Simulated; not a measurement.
## A run on ScAl₃C₃

```yaml
crystal:
  lattice:
    - [3.3451662866, 0.0, 0.0]
    - [-1.6725831433, 2.8969989841, 0.0]
    - [0.0, 0.0, 16.72259029]
  atoms:
    - { symbol: Sc, position: [0.0, 0.0, 0.0] }
    - { symbol: Sc, position: [0.0, 0.0, 0.5] }
    - { symbol: Al, position: [0.3333333333, 0.6666666667, 0.37024413] }
    - { symbol: Al, position: [0.6666666667, 0.3333333333, 0.62975587] }
    - { symbol: Al, position: [0.6666666667, 0.3333333333, 0.87024413] }
    - { symbol: Al, position: [0.3333333333, 0.6666666667, 0.75] }
    - { symbol: Al, position: [0.3333333333, 0.6666666667, 0.12975587] }
    - { symbol: Al, position: [0.6666666667, 0.3333333333, 0.25] }
    - { symbol: C, position: [0.3333333333, 0.6666666667, 0.25] }
    - { symbol: C, position: [0.6666666667, 0.3333333333, 0.75] }
    - { symbol: C, position: [0.6666666667, 0.3333333333, 0.41273299] }
    - { symbol: C, position: [0.3333333333, 0.6666666667, 0.91273299] }
    - { symbol: C, position: [0.6666666667, 0.3333333333, 0.08726701] }
    - { symbol: C, position: [0.3333333333, 0.6666666667, 0.58726701] }
kpoints:
  mp_grid: { grid: [11, 11, 2] }
scf:
  occupations: { method: fermi_dirac, width: 0.05 }
  max_iter: 60
hamiltonian:
  xc: pbe
  pseudopotentials: { kind: paw }
output:
  forces: true
  stress: true
  populations: true
  efg:
    quadrupole_moments_barn: { Sc: -0.22, Al: 0.1466 }
    contact_densities: true
basis:
  ecutwfc: "30 meV"
```

```sh
dft run input.yaml --threads 1 --pin off --max-ram 2560MiB --backend cpu --events-out ev --progress --plain --runs-dir out
```

Question: What happens when this input is run?

Answer: The program refused the input. The input holds a cutoff in the wrong unit. The program says:

```
Error: inconsistent input (basis.ecutwfc, kpoints): the smallest per-k basis holds n_pw = 0 plane waves (k-point 1, counted from 0 among those solved) but the deck needs at least 33 band(s) per channel, and no run solves more bands than the smallest per-k basis has plane waves; raise basis.ecutwfc until the smallest per-k basis, which caps the automatic band count, holds at least 33 plane waves
```

Against a sound input the change was `basis.ecutwfc`: not typed → 30 meV; `scf.max_iter`: not typed → 60.

With the sound settings the run converges and gives V_zz (10²¹ V/m²) Sc -0.034 (η 0.00), Al3 -0.33 (η 0.00), Al6 7.39 (η 0.00), C9 1.05 (η 0.00), C11 0.16 (η 0.00); a site carries the number of its first atom in the input. With no gap above 0.1 eV, as in a metal, the gradients can converge slowly in k. Semilocal functionals make gaps too small and can close them, so the real compound need not be a metal.
